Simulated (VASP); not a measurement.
# La: how does this run end? (self-consistent run)

La, P6_3/mmc (no. 194), 2 atoms in the cell. PBE; PAW potentials La (PBE set).

INCAR:
```
SYSTEM = La
ALGO     = Normal         ! electronic algorithm
EDIFF    = 1E-6           ! SCF threshold, eV
ENCUT    = 400            ! plane-wave cutoff, eV
GGA      = PE             ! functional
GGA_COMPAT= .FALSE.      
ICHARG   = 11             ! starting density
ISIF     = 2              ! what is computed and relaxed
ISMEAR   = 1              ! smearing method
LASPH    = .TRUE.         ! aspherical terms in the spheres
LCHARG   = .FALSE.        ! write CHGCAR
LMAXMIX  = 6              ! l up to which the mixer works
LREAL    = .FALSE.        ! projectors in reciprocal space
LWAVE    = .FALSE.        ! write WAVECAR
NELM     = 60             ! most SCF steps
PREC     = Accurate       ! precision mode
SIGMA    = 0.1            ! smearing width, eV
```

KPOINTS:
```
k-points
0
Gamma
  10 10 6
```

POSCAR:
```
La
1.0
    3.7500000000      0.0000000000      0.0000000000
   -1.8750000000      3.2475952642      0.0000000000
    0.0000000000      0.0000000000      6.0700000000
La
2
Direct
    0.6666666667      0.3333333333      0.7500000000
    0.3333333333      0.6666666667      0.2500000000
```

Commands:
```
cat potpaw_PBE.64/La/POTCAR > POTCAR
mpirun -np 1 vasp_std > vasp.out
```

## Answer

VASP stops with «ERROR: charge density could not be read from file CHGCAR for ICHARG>10».

Cause: restart asked without its files. ICHARG = 11 keeps the density of an earlier run, so that run's CHGCAR must lie in the folder.

Changes that mend it:
```
- ICHARG = 11
```

The faulty run was also given a lower NELM, to keep it short.
